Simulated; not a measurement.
WC (Qusongite) under changes of volume

One of the cells (10.376 Å³/atom); the others are scaled copies at fixed shape and fractional positions:

```
W C
1.0
     2.90650    0.00000    0.00000
    -1.45325    2.51710    0.00000
     0.00000    0.00000    2.83660
W C
1 1
Direct
  0.00000 0.00000 0.00000
  0.66667 0.33333 0.50000
```

```yaml
Program: an electronic-structure code
Functional: r2SCAN
Potentials_or_basis: all-electron LAPW, scalar-relativistic
Cutoff: 335 eV (chosen from the basis error)
Basis_error_allowed: 0.001 eV/atom
k_mesh: 10 × 10 × 9
Occupations: fermi-dirac, width 0.05 eV
Spin: no spin polarisation
```

```tsv
volume (Å³/atom)	energy over the lowest point (meV/atom)	pressure (GPa)
9.754	58.90	30.4
9.961	26.58	19.7
10.169	7.37	10.1
10.376	0.00	1.5
10.584	3.28	-6.3
10.791	?	?
10.999	37.64	-19.7
```

Question: What does the run at 10.791 Å³/atom give?

Answer: Energy over the lowest point 16.15 meV/atom; pressure -13.4 GPa.

Worked out: A Birch-Murnaghan fit of order 3 (a polynomial in V^(-2/3)) to the other rows has its minimum at 10.41 Å³/atom with B0 = V·E''(V) = 404 GPa and B' = 4.3 at fixed shape and positions, which overstates the stiffness. It gives 16.11 meV/atom at 10.791 Å³/atom, against the run's 16.15, and -dE/dV = -13.4 GPa, against -13.4.

Energies are extrapolated to zero smearing.

Time and hardware: 7 timed runs behind this (r2SCAN single point; inputs of 2 atoms) took 29 to 31 s of wall time each (median 30 s), on one thread of Arm Neoverse V2. Launch command: `dft run input.yaml --threads 1 --pin off --max-ram 3072MiB --backend cpu --events-out ev --progress --plain --runs-dir out`. The hosts were shared, so the times are rough. The program was a development build.
